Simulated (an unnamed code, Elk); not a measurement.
Files that Elk wrote for Be, in atomic units. Method: DFT, PBE, all-electron APW+lo, Dirac cores, scalar-relativistic bands in Elk 11.2.3 with local patches.

```
CELL_PARAMETERS angstrom
-1.25312 1.25312 1.25312
1.25312 -1.25312 1.25312
1.25312 1.25312 -1.25312
ATOMIC_POSITIONS crystal
Be 0.00000 0.00000 0.00000
```

The cell is the one relaxed in the Materials Project (mp-20), not relaxed further here; entries there can be hypothetical.

Sampling and basis: a Γ-centred 18×18×18 k mesh, Fermi–Dirac smearing of 0.0544 eV, R·Kmax = 8 on the mean sphere radius, lmax = 10, no spin polarisation; the unnamed code's LAPW agrees with Elk's plain run of this crystal in finding no gap (where the two part, Elk's levels and gaps are left out).

EVALCORE.OUT

```
Species :    1 (Be), atom :    1
 n =  1, l =  0, k =  1 :   -3.407999197
```

LINENGY.OUT

```
Species : 1 (Be), atom : 1
 APW functions :
  l = 0, energy derivative = 0 :   0.1500000000    
  l = 1, energy derivative = 0 :   0.1500000000    
  l = 2, energy derivative = 0 :   0.1500000000    
  l = 3, energy derivative = 0 :   0.1500000000    
  l = 4, energy derivative = 0 :   0.1500000000    
  l = 5, energy derivative = 0 :   0.1500000000    
  l = 6, energy derivative = 0 :   0.1500000000    
  l = 7, energy derivative = 0 :   0.1500000000    
  l = 8, energy derivative = 0 :   0.1500000000    
  l = 9, energy derivative = 0 :   0.1500000000    
  l = 10, energy derivative = 0 :   0.1500000000    
 local-orbital functions :
  l.o. = 1, l = 0, energy derivative = 0 :   0.1500000000    
  l.o. = 1, l = 0, energy derivative = 1 :   0.1500000000    
  l.o. = 2, l = 1, energy derivative = 0 :   0.1500000000    
  l.o. = 2, l = 1, energy derivative = 1 :   0.1500000000    
  l.o. = 3, l = 1, energy derivative = 0 :   0.1500000000    
  l.o. = 3, l = 1, energy derivative = 1 :   0.1500000000    
  l.o. = 3, l = 1, energy derivative = 2 :   0.1500000000
```

(1) The reference level, the Fermi level, lies at 0.30393 Ha. How far below it, in eV, is the 1s level of the first atom?

Results:

(1) 101.01 eV.

Wall-clock: unnamed code, 6.2 s on one thread of Arm Neoverse V2. Time covers all that its run computed. The hosts were shared, and the unnamed code was a development build.
